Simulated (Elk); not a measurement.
# AgPt: a sweep of one setting

```
Ag Pt
1.0
     1.39767    0.80695    4.74650
    -1.39767    0.80695    4.74650
     0.00000   -1.61389    4.74650
Ag Pt
1 1
Direct
  0.00000 0.00000 0.00000
  0.50000 0.50000 0.50000
```

Atom numbers follow the list: Ag1, Pt2.

Structure from Materials Project entry mp-1229015 (possibly hypothetical), not relaxed further.

Spin polarisation is left out, and whether a magnetic state lies lower isn't shown here.

Spin–orbit coupling is left out, though it moves levels of the heavy atoms by tenths of an eV or more.

Sphere radii of the base run: Ag 2.26, Pt 2.43 bohr.

The calculation used Elk 11.2.3 with local patches, DFT, PBE, all-electron APW+lo, Dirac cores, scalar-relativistic bands.

The runs use a Γ-centred 14×14×14 k mesh, Fermi–Dirac smearing of 0.0272 eV, R·Kmax = 8 on the mean sphere radius, lmax = 10, no spin polarisation; no run of a second program bears this one out, and levels, gaps and moments can depend on Elk's basis and start. One setting is then changed at a time. Where lmaxapw falls under 7, lmaxo is cut to it too; an energy that falls with a smaller angular cutoff is a truncation error, not a better state.

```csv
lmaxapw,free energy less the base's (meV/atom),Vzz Ag1 (10²¹ V/m²),Ag1 1s below the Fermi level (eV),charge in the sphere of Ag1 (e),loops,basis size at Γ
10 (base),0.0,-3.85,25312.86,45.158,19,197
4,-313,-3.75,25312.90,45.153,19,197
12,0.6,-3.85,25312.86,45.158,19,197
```

Time and hardware: 3 timed runs behind this (inputs of 2 atoms) took 1.8 to 6.1 min of wall time each, on one thread (processor not recorded).
